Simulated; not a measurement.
# V2O3: a series of runs, part 3 of 3

A sequence of runs on V2O3, in the order made. Open shells can settle in several states, so each run is read by itself.

DFT, PBE, plane-wave PAW, default files, scalar-relativistic, frozen cores. The steps go on from the part before.

## (5) Volume scaled by 1.06, ions relaxed

The input, input.yaml:

```yaml
crystal:
  lattice:
    - [2.5193688214, 1.4545582672, 4.754893545]
    - [-2.5193688214, 1.4545582672, 4.754893545]
    - [0.0, -2.9091165344, 4.754893545]
  atoms:
    - { symbol: V, position: [0.3414049231, 0.3414049231, 0.3414049231], spin: 2.0 }
    - { symbol: V, position: [0.1585950769, 0.1585950769, 0.1585950769], spin: 2.0 }
    - { symbol: V, position: [0.6585950769, 0.6585950769, 0.6585950769], spin: 2.0 }
    - { symbol: V, position: [0.8414049231, 0.8414049231, 0.8414049231], spin: 2.0 }
    - { symbol: O, position: [0.9269047916, 0.25, 0.5730952084] }
    - { symbol: O, position: [0.5730952084, 0.9269047916, 0.25] }
    - { symbol: O, position: [0.25, 0.5730952084, 0.9269047916] }
    - { symbol: O, position: [0.0730952084, 0.75, 0.4269047916] }
    - { symbol: O, position: [0.4269047916, 0.0730952084, 0.75] }
    - { symbol: O, position: [0.75, 0.4269047916, 0.0730952084] }
magnetization:
  spin_polarized: true
kpoints:
  mp_grid: { grid: [9, 9, 9] }
scf:
  occupations: { method: fermi_dirac, width: 0.05 }
hamiltonian:
  xc: pbe
  pseudopotentials: { kind: paw, frozen_core: stored }
output:
  forces: true
  stress: true
  populations: true
  efg: { quadrupole_moments_barn: { V: -0.052, O: -0.02558 } }
  write_density: true
  write_potential: true
  elf: true
  volumetric_format: npy
relax:
  f_tol: 0.02
  max_steps: 60
```

Run with:

```sh
dft run input.yaml --threads 4 --pin off --max-ram 8192MiB --backend cpu --events-out ev --progress --plain --runs-dir out
```

The program printed:

```text
Warning: output.stress: scf.convergence.dr2_threshold = 1e-7 eV (the SCF's general default) is looser than the 1e-9 eV advised for a printed stress (1e-10 eV for each atom of the cell: 10). What an SCF threshold leaves in a stress goes as its square root, and in the free energy as the threshold itself, and one threshold admits the most on a small cell: of the crystals measured, under no hybrid functional and no lock of the moments, on runs that ended without the residual-converged pass, on stresses that held no estimate of that error, the worst erred by over 100 MPa in a component at 1e-7 eV an atom and by under 5 at 1e-10. Every solve of this run answers to scf.convergence.dr2_threshold, and the tensor of one is reported: a single SCF on the reported geometry and on this run's grids (its basis.xc_grid and basis.ecutrho_ratio typed), with scf.convergence.dr2_threshold at 1e-9 eV or tighter, prints it and tightens no other solve. Else set scf.convergence.dr2_threshold to 1e-9 eV or tighter. The threshold is an SCF's pass mark: one that does not reach it within its budget of iterations ends unconverged, or closes short of it on a stop that the run arms, and scf.convergence.dr2_threshold's page says what that costs each kind of run
Warning: RAYON_NUM_THREADS=4 ignored (pool sized by the plan → 4); use --threads N
Engine: dft, x86_64-unknown-linux-gnu
Pseudopotentials: kind: paw
Pseudopotential: V, paw, valence charge 13, recommended cutoff 420 eV (normal), V.paw
Pseudopotential: O, paw, valence charge 6, recommended cutoff 420 eV (normal), O.paw
Functional definition: PBE
  parameter kappa = 0.804
  parameter beta = 0.06672455060314922
  exchange = pbe_x(kappa = kappa, mu = beta*pi^2/3)
  correlation = pbe_c(beta = beta)
Crystal: 10 atoms, lattice volume = 104.548 Å³
Basis set: ecut = 420 eV, 2067 PW (Γ), exchange–correlation on 80×80×80 points (8 copies of the dense FFT grid, shifted against one another)
Bands: 58, of which v1, the nominal top of the filled ones, is band 44 counted from 1 (43 counted from 0)
Symmetry: 12 space group operations
Space group: R-3c (ITA 167), of the structure as read, at distance tolerance 4.7e-5 Å
Magnetic group: BNS 167.103 (UNI 1333), of the structure as read, at distance tolerance 4.7e-5 Å
k-points: 85 of 729
Non-local potential: V, projectors of the file, l = 0: 3, l = 1: 2, l = 2: 3, l = 3: 1
Non-local potential: O, projectors of the file, l = 0: 2, l = 1: 2, l = 2: 1
PAW form: soft (Blöchl's): semilocal exchange-correlation on the pseudo side does not see the compensation charge
PAW one-centre angular grid: V, 590 points (default); XC on 64 Gauss nodes
PAW one-centre angular grid: O, 110 points (default); XC on 64 Gauss nodes
Initial density: superposition of atomic densities (chi_scale 0.1, normalization cell, long waves kept (reshape's long-wave potential 0.00 eV rms))
Starting moments: Σ|m| = 8 μB on 4 of 10 sites
Initial wavefunctions: pseudopotential atomic-orbital guess
Functional: x = pbe(κ = 0.804, μ = 0.2195149727645171), c = pbe(β = 0.06672455060314922)
SCF iter   1: F=—  HF=-15060.399246 eV  |F-HF|=—  |Δ(HF+E_count)|=         —  Δρ=4.38e-2 (↑4.38e-2 ↓3.38e-2)  dr2=4.47e0  dr2_m=3.50e-1  M=6.989 μB ∫|m|=7.518 μB  β_m=0.30  ethr=3.10e-3  ⟨swp⟩=6.3  Hψ=32978  notcnv=0  defer=3
Mixer restart at iter 1: flushing history
preconditioner: auto → Kerker (q_TF=auto, 2.651 Å⁻¹)  [metal: Δε(μ)=0.001 eV  Ē_g=9.417 eV  σ=0.050 eV  W_gap=0.00  n_scr=34 (ndim 8)  ℏωp=27.2 eV  f_vac=0.000  D(μ)=12.54/eV (n_scr^D=180)]
spin=Collinear: Kerker preconditioning applied to the charge; magnetization (m = ρ↑ − ρ↓) channel mixes plain (no charge-response kernel on spin).
SCF iter   2: F=—  HF=-15061.276185 eV  |F-HF|=—  |Δ(HF+E_count)|=   8.77e-1  Δρ=2.87e-2 (↑2.87e-2 ↓2.47e-2)  dr2=2.32e0  dr2_m=1.92e-1  M=6.918 μB ∫|m|=7.397 μB  β_m=0.61  ethr=3.10e-3  ⟨swp⟩=2.0  Hψ=12871  notcnv=0  defer=588
SCF iter   3: F=—  HF=-15061.651650 eV  |F-HF|=—  |Δ(HF+E_count)|=   3.75e-1  Δρ=9.75e-3 (↑7.45e-3 ↓9.75e-3)  dr2=4.09e-1  dr2_m=2.04e-2  M=6.680 μB ∫|m|=7.065 μB  β_m=0.73  ethr=2.64e-3  ⟨swp⟩=2.1  Hψ=15032  notcnv=0  defer=588
SCF iter   4: F=—  HF=-15061.587914 eV  |F-HF|=—  |Δ(HF+E_count)|=   6.37e-2  Δρ=8.28e-3 (↑8.28e-3 ↓4.10e-3)  dr2=9.73e-2  dr2_m=1.77e-2  M=6.382 μB ∫|m|=6.711 μB  β_m=0.87  ethr=4.64e-4  ⟨swp⟩=2.7  Hψ=18273  notcnv=0  defer=641
SCF iter   5: F=—  HF=-15061.740836 eV  |F-HF|=—  |Δ(HF+E_count)|=         —  Δρ=1.67e-2 (↑1.67e-2 ↓1.46e-2)  dr2=2.69e-2  dr2_m=2.25e-1  M=5.185 μB ∫|m|=5.510 μB  β_m=0.87  ethr=1.11e-4  ⟨swp⟩=2.1  Hψ=16491  notcnv=0  defer=636
Mixer restart at iter 5: flushing history
SCF iter   6: F=—  HF=-15061.728408 eV  |F-HF|=—  |Δ(HF+E_count)|=   1.24e-2  Δρ=6.46e-3 (↑5.44e-3 ↓6.46e-3)  dr2=5.60e-3  dr2_m=3.22e-2  M=4.934 μB ∫|m|=5.232 μB  β_m=0.93  ethr=3.06e-5  ⟨swp⟩=2.1  Hψ=19535  notcnv=0  defer=595
SCF iter   7: F=—  HF=-15061.732247 eV  |F-HF|=—  |Δ(HF+E_count)|=   3.84e-3  Δρ=1.83e-3 (↑1.83e-3 ↓6.98e-4)  dr2=2.83e-3  dr2_m=9.25e-4  M=4.756 μB ∫|m|=5.025 μB  β_m=0.83  ethr=6.37e-6  ⟨swp⟩=2.1  Hψ=19549  notcnv=0  defer=569
SCF iter   8: F=—  HF=-15061.731535 eV  |F-HF|=—  |Δ(HF+E_count)|=   7.12e-4  Δρ=4.59e-4 (↑4.59e-4 ↓3.57e-4)  dr2=5.46e-4  dr2_m=5.88e-5  M=4.753 μB ∫|m|=5.021 μB  β_m=0.85  ethr=3.22e-6  ⟨swp⟩=2.1  Hψ=19289  notcnv=0  defer=573
SCF iter   9: F=—  HF=-15061.731595 eV  |F-HF|=—  |Δ(HF+E_count)|=   6.00e-5  Δρ=2.03e-4 (↑2.03e-4 ↓1.39e-4)  dr2=1.27e-4  dr2_m=5.67e-6  M=4.751 μB ∫|m|=5.017 μB  β_m=0.90  ethr=6.20e-7  ⟨swp⟩=2.0  Hψ=14205  notcnv=0  defer=573
SCF iter  10: F=—  HF=-15061.731633 eV  |F-HF|=—  |Δ(HF+E_count)|=   3.79e-5  Δρ=7.26e-5 (↑7.26e-5 ↓5.40e-5)  dr2=1.91e-5  dr2_m=1.46e-6  M=4.749 μB ∫|m|=5.015 μB  β_m=0.95  ethr=1.44e-7  ⟨swp⟩=2.0  Hψ=13975  notcnv=0  defer=573
SCF iter  11: F=-15061.731645 eV  HF=-15061.731644 eV  |F-HF|=2.41e-7  |Δ(HF+E_count)|=   1.14e-5  Δρ=3.38e-5 (↑3.38e-5 ↓1.70e-5)  dr2=2.79e-6  dr2_m=3.30e-7  M=4.747 μB ∫|m|=5.013 μB  ethr=1.14e-8  ⟨swp⟩=6.9  Hψ=61404  notcnv=0
SCF 1 converged in 11 iterations: F = -15061.731645 eV  dr2 = 2.79e-6
relax step   1: F+E_penalty+E_count = -15061.73164464 eV  Δ(F+E_penalty+E_count) = +0.000e0 eV  max|allowed force component| = 2.109e-1 eV/Å  Δτ_max = 0.0000 Å  (11 SCF iters, dr2 threshold 1.00e-5 eV, accepted)
[... 12 lines left out ...]
relax step   2: F+E_penalty+E_count = -15061.74281006 eV  Δ(F+E_penalty+E_count) = -1.117e-2 eV  max|allowed force component| = 7.501e-2 eV/Å  Δτ_max = 0.0133 Å  (5 SCF iters, dr2 threshold 2.78e-6 eV, accepted)
[... 9 lines left out ...]
relax step   3: F+E_penalty+E_count = -15061.74406139 eV  Δ(F+E_penalty+E_count) = -1.251e-3 eV  max|allowed force component| = 5.141e-2 eV/Å  Δτ_max = 0.0047 Å  (6 SCF iters, accepted)
[... 10 lines left out ...]
relax step   4: F+E_penalty+E_count = -15061.74467000 eV  Δ(F+E_penalty+E_count) = -6.086e-4 eV  max|allowed force component| = 4.187e-3 eV/Å  Δτ_max = 0.0050 Å  (7 SCF iters, accepted)
NSCF: frozen V_eff on 85 k-points
the band table was solved once a step of the walk had ended and its energy, with any forces and stress, was formed, with the checks that follow a solve (41592 applications of the Hamiltonian). They found nothing against the state; the energy, forces and stress were not computed again (output.eigenvalues in the input reference)
WARN: an SCF from antiferromagnetic starting moments (-2.00, -2.00, 2.00, 2.00, 0.00, 0.00, 0.00, 0.00, 0.00, 0.00 Bohr magnetons, atom by atom) was not made, by what the run has read of turns of its moments that order reads lower: the deck asks for what bars it, or types moments that do (magnetization.spin_polarized, in the input reference, names some of the keys), or the run goes by scf.lower_state_search: light, the default, which as a rule tries one only behind a close that has lost an order of both signs, or on which an open d or half-filled 4f shell of a PAW file has lost a moment that was set nearer to Hund's than to what is left; or, under a Hubbard U, one that names an f shell that the input leaves bare beside given moments, or a larger moment for a shell of low spin that is given one. standard, with a start from the atoms, tries one behind each close (in a relaxation, ahead of its steps or at their end). To set out from that order, type those moments (crystal.atoms[].spin; where shells were raised to Hund's moment, beside crystal.symmetry.detect: false) under scf.lower_state_search: light. The bands of the close that named these starting moments, or of the one ahead of a search that led to it (under cold or Methfessel-Paxton smearing those of the Gaussian ahead of it) read a cost of -139.84 meV for the turn to them, carried on from a small turn (-139.84 by the pairs of d shells alone)
SCF converged after 7 iterations
Magnetization: 4.8414 μB (46.4207 up, 41.5793 down)
Absolute magnetization: 5.1063 μB (∫|ρ↑−ρ↓|, with the PAW one-centre terms)
Spin contamination: 0.1154 ħ² per cell (⟨S²⟩ above its minimum at these occupations)
Per-site moments (μB) at R_I (Å): [(0.9495805259084685, 0.8340170987350293), (0.9495805259084692, 0.8340170987350297), (0.9495805259084694, 0.8340170987350303), (0.9495805259084689, 0.8340170987350297), (-0.013969252232298291, 0.8340170987350297), (-0.013969252232298461, 0.83401709873503), (-0.013969252232298321, 0.8340170987350298), (-0.013969252232298392, 0.8340170987350295), (-0.013969252232298286, 0.8340170987350297), (-0.013969252232298519, 0.8340170987350293)]
Free energy (F): -15061.744670 eV
Harris-Foulkes:  -15061.744670 eV  (|F-HF|=1.67e-9)
Internal energy: -15061.701644 eV  (E = F + TS)
E sigma→0 (E₀):  -15061.723157 eV
Entropy (-TS):   -0.043026 eV (-4.303 meV/atom)
Fermi energy:    12.207086 eV
--- Per-component energies (eV) ---
  E_band       = -810.231875
  E_kinetic    = 2381.327938
  E_local      = -6336.193493  (includes V_loc(G=0)·N_el)
  E_nonlocal   = 103.117580
  E_hartree    = 2629.806563
  E_xc         = -959.609347
  E_vxc        = -1219.930685  (∫ρ·V_xc dr)
  E_paw        = -5395.880011  (= ΣΔE_a)
  E_vpaw       = -998.175880  (= ΣTr[D̂ρ^β])
  E_aug_tail   = 0.015721  (compensation charges beyond the density's cutoff)
  E_ewald      = -7484.286594
  E_smearing   = -0.043026  (= −TS)
  E_closure    = -0.000000  (closes the sum)
  Σ components = -15061.744670   (vs F -15061.744670, Δ=0.00e0)
--- Forces (eV/Å), atoms counted from 1 ---
  atom   1  V      0.00000000    -0.00000000     0.00418684
  atom   2  V     -0.00000000     0.00000000    -0.00418684
  atom   3  V      0.00000000     0.00000000    -0.00418684
  atom   4  V      0.00000000    -0.00000000     0.00418684
  atom   5  O     -0.00083581    -0.00144766     0.00000000
  atom   6  O      0.00167161     0.00000000     0.00000000
  atom   7  O     -0.00083581     0.00144766    -0.00000000
  atom   8  O      0.00083581     0.00144766    -0.00000000
  atom   9  O     -0.00167161     0.00000000     0.00000000
  atom  10  O      0.00083581    -0.00144766     0.00000000
  max |Σ_I F_I| component: 6.61e-18 eV/Å
--- Stress (GPa, compression-positive) ---
      -14.551321      -0.000000      -0.000000
        0.000000     -14.551321      -0.000000
        0.000000      -0.000000     -10.002114
  P = ⅓ Tr σ = -13.0349 GPa (-130.349 kbar)
--- PAW observables at the nuclei: V_zz in 10²¹ V/m², potentials from the cell's mean, atoms counted from 1 ---
  atom   1  V  V_zz =    -0.771859   η = 0.0000   by run symmetry: allowed   C_q = +0.9705 MHz
            electrostatic potential = -2691.727658 V   contact ρ = 66000.455727 e/Å³   contact ρ_s (e/Å³): all electrons -0.862203, valence +1.087347
  atom   2  V  V_zz =    -0.771859   η = 0.0000   by run symmetry: allowed   C_q = +0.9705 MHz
            electrostatic potential = -2691.727658 V   contact ρ = 66000.455727 e/Å³   contact ρ_s (e/Å³): all electrons -0.862203, valence +1.087347
  atom   3  V  V_zz =    -0.771859   η = 0.0000   by run symmetry: allowed   C_q = +0.9705 MHz
            electrostatic potential = -2691.727658 V   contact ρ = 66000.455727 e/Å³   contact ρ_s (e/Å³): all electrons -0.862203, valence +1.087347
  atom   4  V  V_zz =    -0.771859   η = 0.0000   by run symmetry: allowed   C_q = +0.9705 MHz
            electrostatic potential = -2691.727658 V   contact ρ = 66000.455727 e/Å³   contact ρ_s (e/Å³): all electrons -0.862203, valence +1.087347
  atom   5  O  V_zz =    -4.152644   η = 0.0729   by run symmetry: allowed   C_q = +2.5685 MHz
            electrostatic potential = -625.158777 V   contact ρ = 2157.011335 e/Å³   contact ρ_s (e/Å³): all electrons -0.055381, valence -0.084188
  atom   6  O  V_zz =    -4.152644   η = 0.0729   by run symmetry: allowed   C_q = +2.5685 MHz
            electrostatic potential = -625.158777 V   contact ρ = 2157.011335 e/Å³   contact ρ_s (e/Å³): all electrons -0.055381, valence -0.084188
  atom   7  O  V_zz =    -4.152644   η = 0.0729   by run symmetry: allowed   C_q = +2.5685 MHz
            electrostatic potential = -625.158777 V   contact ρ = 2157.011335 e/Å³   contact ρ_s (e/Å³): all electrons -0.055381, valence -0.084188
  atom   8  O  V_zz =    -4.152644   η = 0.0729   by run symmetry: allowed   C_q = +2.5685 MHz
            electrostatic potential = -625.158777 V   contact ρ = 2157.011335 e/Å³   contact ρ_s (e/Å³): all electrons -0.055381, valence -0.084188
  atom   9  O  V_zz =    -4.152644   η = 0.0729   by run symmetry: allowed   C_q = +2.5685 MHz
            electrostatic potential = -625.158777 V   contact ρ = 2157.011335 e/Å³   contact ρ_s (e/Å³): all electrons -0.055381, valence -0.084188
  atom  10  O  V_zz =    -4.152644   η = 0.0729   by run symmetry: allowed   C_q = +2.5685 MHz
            electrostatic potential = -625.158777 V   contact ρ = 2157.011335 e/Å³   contact ρ_s (e/Å³): all electrons -0.055381, valence -0.084188
--- Band table (eV; the first three rows and the last of 170) ---
  k-point 0 ↑: bands = ["-53.5089", "-53.4720", "-53.4647", "-53.4332", "-27.4991", "-27.4991", "-27.4447", "-27.4447", "-27.3854", "-27.3191", "-27.3191", "-27.3102", "-27.3102", "-27.2973", "-27.0308", "-27.0075", "-8.1769", "-6.9809", "-6.9809", "-6.7473", "-6.6944", "-6.6944", "4.4905", "5.2561", "5.2561", "5.6310", "5.6310", "5.6676", "6.2832", "6.2832", "6.4860", "6.4860", "6.7910", "7.0825", "7.7115", "8.3788", "8.3788", "9.0031", "9.0609", "9.0609", "10.9019", "11.2888", "11.2888", "11.6076", "11.6076", "11.7012", "11.7012", "12.1908", "12.7131", "12.7131", "13.2375", "13.7021", "13.9564", "13.9564", "13.9573", "13.9573", "15.6558", "15.6558"]
[... 3 lines left out ...]
--- Relaxed structure (4 steps of the walk, 4 accepted, 0 SCFs on fresh bases) ---
  F+E_penalty+E_count = -15061.74467000 eV   max|allowed force component| = 4.187e-3 eV/Å
  atoms:
    - { symbol: V, position: [0.34176619679542247, 0.34176619679542247, 0.3417661967954224] }
    - { symbol: V, position: [0.1582338032045775, 0.1582338032045775, 0.15823380320457747] }
    - { symbol: V, position: [0.6582338032045775, 0.6582338032045775, 0.6582338032045774] }
    - { symbol: V, position: [0.8417661967954224, 0.8417661967954224, 0.8417661967954222] }
    - { symbol: O, position: [0.9308765971466442, 0.24999999999999994, 0.5691234028533556] }
    - { symbol: O, position: [0.5691234028533557, 0.9308765971466441, 0.24999999999999983] }
    - { symbol: O, position: [0.2499999999999999, 0.5691234028533556, 0.9308765971466442] }
    - { symbol: O, position: [0.06912340285335589, 0.75, 0.43087659714664406] }
    - { symbol: O, position: [0.43087659714664406, 0.06912340285335589, 0.75] }
    - { symbol: O, position: [0.75, 0.43087659714664406, 0.06912340285335578] }
--- Löwdin populations: 10 sites ---
  site symbol       q [e]    m [muB]
     0      V     11.8164     1.2358
     1      V     11.8164     1.2358
     2      V     11.8164     1.2358
     3      V     11.8164     1.2358
     4      O      6.7348    -0.0219
     5      O      6.7348    -0.0219
     6      O      6.7348    -0.0219
     7      O      6.7348    -0.0219
     8      O      6.7348    -0.0219
     9      O      6.7348    -0.0219
  spilling = 0.003701 (of n_electrons = 88.000000)
```

Caution: the run may have ended on a state that is not the lowest.

Wall time 34 s (4 threads of Intel Xeon 6975P-C (Granite Rapids), shared host); peak memory 1.2 GiB.

Axes a, b and c in the maps are those of this run's conventional cell (a, b, c = 5.039, 5.039, 14.265 Å).

Density in a lattice plane of the grid's cell (edges 5.04 and 14.26 Å, at 0.000 of the third edge), which holds V and O.

Ten even steps from '0' (0.02 e/Å³) to '9' (15.18 e/Å³):
```
00010000
00130000
91000002
20000000
00000330
20000000
91000002
00130000
00010000
00000000
00000100
00000310
92000001
20000000
00330000
20000000
92000001
00000310
00000100
00000000
```
Columns run along the first of these edges and rows up along the second, over one cell in 8 and 20 even steps from the bottom left corner. Atoms in the plane (fractional): V at (0.00, 0.34), V at (1.00, 0.16), V at (0.00, 0.66), V at (0.00, 0.84), O at (0.35, 0.58), O at (0.32, 0.25), O at (0.33, 0.92), O at (0.65, 0.42), O at (0.68, 0.75), O at (0.67, 0.08).

ELF in the same plane.

Ten even steps from ' ' (0.01) to '@' (0.81):
```
  --@@@@**      
==::@@##%%    ..
%%**--##..  ..##
##--    ::@@%%::
--..    %%####++
##--    ::@@%%::
%%**--##..  ..##
==::@@##%%    ..
  --@@@@**      
    ..::..::..  
        **@@@@--
==..    %%##@@::
%%##..  ..##--**
##::%%@@::    --
--++####%%    ..
##::%%@@::    --
%%##..  ..##--**
==..    %%##@@::
        **@@@@--
    ..::..::..  
```
Columns run along the first of these edges and rows up along the second, over one cell in 8 and 20 even steps from the bottom left corner. Atoms in the plane (fractional): V at (0.00, 0.34), V at (1.00, 0.16), V at (0.00, 0.66), V at (0.00, 0.84), O at (0.35, 0.58), O at (0.32, 0.25), O at (0.33, 0.92), O at (0.65, 0.42), O at (0.68, 0.75), O at (0.67, 0.08).

Both are smooth fields of the valence electrons: close to the nuclei they are not physical.

Spin density (up less down) in a lattice plane of the grid's cell (edges 5.04 and 14.26 Å, at 0.000 of the third edge), which holds V and O.

Ten even steps from '0' (-0.06 e/Å³) to '9' (1.37 e/Å³):
```
00000000
00000000
91000003
11000000
00000000
11000000
91000003
00000000
00000000
00000000
00000000
00000000
93000001
10000001
00000000
10000001
93000001
00000000
00000000
00000000
```
Columns run along the first of these edges and rows up along the second, over one cell in 8 and 20 even steps from the bottom left corner. Atoms in the plane (fractional): V at (0.00, 0.34), V at (1.00, 0.16), V at (0.00, 0.66), V at (0.00, 0.84), O at (0.35, 0.58), O at (0.32, 0.25), O at (0.33, 0.92), O at (0.65, 0.42), O at (0.68, 0.75), O at (0.67, 0.08).

Outside the cores ELF peaks at 0.84 on the O–V line, 0.7 Å from O; 0.84 in the shell around O, 0.6 Å from O.

## (6) Results

What follows sums up all 3 parts.

| step | level | volume (Å³/atom) | pressure (GPa) | largest spin moment (μB) | time |
| --- | --- | --- | --- | --- | --- |
| 2 | DFT, PBE | 9.863 | 8.1 | 1.51 | 8.6 s |
| 3 | DFT, PBE | 10.060 | -6.3 | 0.89 | 24 s |
| 4 | DFT, PBE | 10.258 | -9.9 | 0.91 | 32 s |
| 5 | DFT, PBE | 10.455 | -13.0 | 0.95 | 34 s |

A relaxation can end in another state than it starts from.

Each row holds for the state that its run reached, which need not be the ground state, so the rows aren't joined into a trend here.
